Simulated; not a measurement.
The calculation used DFT PBE, scalar-relativistic, plane waves, PAW. Settings: cutoff 420 eV, Γ-centred meshes spaced at most about 0.3 Å⁻¹, and about 0.25 Å⁻¹ or finer for metals (2π included), Gaussian smearing. No spin polarisation.

All energies are static (0 K, no zero-point motion).

Question: Order these relaxed structures of LaSi2Ir2 by energy, lowest first, with the energy over the lowest of them.
A.

Space group I4/mmm (No. 139). a = 4.140 Å, b = 4.140 Å, c = 10.376 Å, α = 90.00°, β = 90.00°, γ = 90.00°
| atom | site | symmetry | x | y | z |
| --- | --- | --- | --- | --- | --- |
| La | 2a | 4/mmm | 0.0000 | 0.0000 | 0.0000 |
| Si | 4e | 4mm | 0.5000 | 0.5000 | 0.1276 |
| Ir | 4d | -4m2 | 0.5000 | 0.0000 | 0.2500 |

B.

Space group P4/nmm:1 (No. 129). a = 4.219 Å, b = 4.219 Å, c = 10.008 Å, α = 90.00°, β = 90.00°, γ = 90.00°
```tsv
atom	site	symmetry	x	y	z
La	2c	4mm	0.5000	0.0000	0.2434
Si	2c	4mm	0.5000	0.0000	0.6278
Si	2a	-4m2	0.0000	0.0000	0.0000
Ir	2c	4mm	0.0000	0.5000	0.1261
Ir	2b	-4m2	0.5000	0.5000	0.5000
```

C.

Space group I4/mmm (No. 139). a = 4.262 Å, b = 4.262 Å, c = 10.100 Å, α = 90.00°, β = 90.00°, γ = 90.00°
```
atom  site  symmetry       x       y       z
  La    2a     4/mmm  0.0000  0.0000  0.0000
  Si    4d      -4m2  0.0000  0.5000  0.2500
  Ir    4e       4mm  0.5000  0.5000  0.1341
```

Answer: A (0 meV/atom), B (16 meV/atom), C (153 meV/atom). Forms: A ThCr2Si2 type, I4/mmm; B P4/nmm; C I4/mmm. Counting Si atoms around Ir and La (those within 1.25 times the shortest such distance or 1.15 times the sum of covalent radii; a plus sign parts nearer from farther groups; a slash parts the counts of unlike sites): A has La 8+2, Ir 4; B has La 8+1, Ir 4/5; C has La 8, Ir 4. Origin: A, reached from a cell as deposited in COD, among other starts; B and C, invented.

The k mesh leaves some 4 meV/atom of noise in the energy of each metallic cell. These runs have no spin–orbit coupling, which can matter for Ir. Cells relaxed within their symmetry can be saddle points. Some candidate types were left out of the draw beforehand, so a known form may be missing.
